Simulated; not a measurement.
The system is YCl.

```
CELL_PARAMETERS angstrom
1.87615 1.08320 9.17500
-1.87615 1.08320 9.17500
0.00000 -2.16639 9.17500
ATOMIC_POSITIONS crystal
Y 0.78317 0.78317 0.78317
Y 0.21683 0.21683 0.21683
Cl 0.61170 0.61170 0.61170
Cl 0.38830 0.38830 0.38830
```

Base run:

- Program: an electronic-structure code
- Functional: r2SCAN
- Potentials or basis: built-in PAW
- Cutoff: 500 eV (not typed: the program's choice for these potentials)
- k mesh: 8 × 8 × 8
- Occupations: fermi-dirac, width 0.05 eV
- Spin: no spin polarisation

Its results: band gap on the k mesh none (metal or under the smearing width); pressure 1.6 GPa; largest force 0.201 eV/Å.

Q: The run is repeated on the same cell with these changes: functional from r2SCAN to LDA; cutoff from 500 eV (not typed: the program's choice for these potentials) to 420 eV (not typed: the program's choice for these potentials). What comes out?

A: Band gap on the k mesh none (metal or under the smearing width); pressure -2.5 GPa; largest force 0.223 eV/Å.

Caveats: the PAW data sets come from PBE, with cores solved anew for the run's functional, which leaves a small shift of forces and pressure.

Wall times with 4 atoms in the input: LDA band structure, 16 s; r2SCAN band structure, 26 s. They ran on 2 threads of Arm Neoverse V1. Each time covers all that its run computed. The hosts were shared, so the times are rough. The program was a development build.
